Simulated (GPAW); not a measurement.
The system is SbAs.

```
Sb As
1.0
     2.03271    1.17359    3.71659
    -2.03271    1.17359    3.71659
     0.00000   -2.34718    3.71659
Sb As
1 1
Direct
  0.77090 0.77090 0.77090
  0.22910 0.22910 0.22910
```

The cell is a database's computed one.

* Program: GPAW 26.7.0
* Task: relaxation of cell and atoms
* Functional: r2SCAN
* Dispersion: D3(BJ)
* Potentials or basis: GPAW PAW data sets (gpaw-data 1.2.1)
* Cutoff: 600 eV
* Basis: pw
* k mesh: 6 × 6 × 6
* Occupations: fermi-dirac, width 0.05 eV
* Spin: no spin polarisation

At the start: pressure -1.7 GPa; volume 26.60 Å³/atom.

Task: How do energy, volume and symmetry change on relaxing?

Result: Over 23 steps the energy falls by 4.7 meV/atom and the volume is 25.64 Å³/atom (-3.6 %); space group R3m (No. 160, to 0.05 Å).

Step by step:
```csv
step,energy change (eV),largest force (eV/Å),pressure (GPa),volume (Å³)
1,0.0000,0.1202,-1.69,53.20
2,-0.0024,0.0789,-1.39,52.97
3,-0.0054,0.0046,-0.85,52.57
4,-0.0068,0.0837,-0.15,52.06
5,-0.0064,0.1486,0.48,51.57
6,-0.0066,0.1418,0.44,51.58
7,-0.0069,0.1286,0.37,51.61
8,-0.0073,0.1097,0.28,51.65
9,-0.0076,0.0862,0.16,51.70
10,-0.0080,0.0600,0.02,51.75
11,-0.0082,0.0329,-0.11,51.80
12,-0.0083,0.0076,-0.23,51.84
13,-0.0084,0.0151,-0.33,51.85
14,-0.0084,0.0322,-0.38,51.84
15,-0.0086,0.0415,-0.39,51.79
16,-0.0088,0.0410,-0.34,51.71
17,-0.0091,0.0300,-0.22,51.58
18,-0.0093,0.0090,-0.04,51.42
19,-0.0093,0.0174,0.17,51.24
20,-0.0093,0.0165,0.16,51.25
21,-0.0093,0.0144,0.14,51.26
22,-0.0093,0.0115,0.12,51.27
23,-0.0093,0.0079,0.09,51.29
```

Final structure:
```
Sb As
1.0
     2.02081    1.16671    3.62548
    -2.02081    1.16671    3.62548
     0.00000   -2.33343    3.62548
Sb As
1 1
Direct
  0.77000 0.77000 0.77000
  0.23001 0.23001 0.23001
```

Caveat: the real-space grid changes only in steps as the cell moves; the PAW data sets were made with another functional, which shifts forces and pressure a little; pairwise dispersion overbinds metals, which lowers pressure and volume.

Cost: a run of the r2SCAN+D3(BJ) cell relaxation behind this (2 atoms in its input) took 27 min of wall time on one thread of Arm Neoverse V2. The host was shared with other jobs.
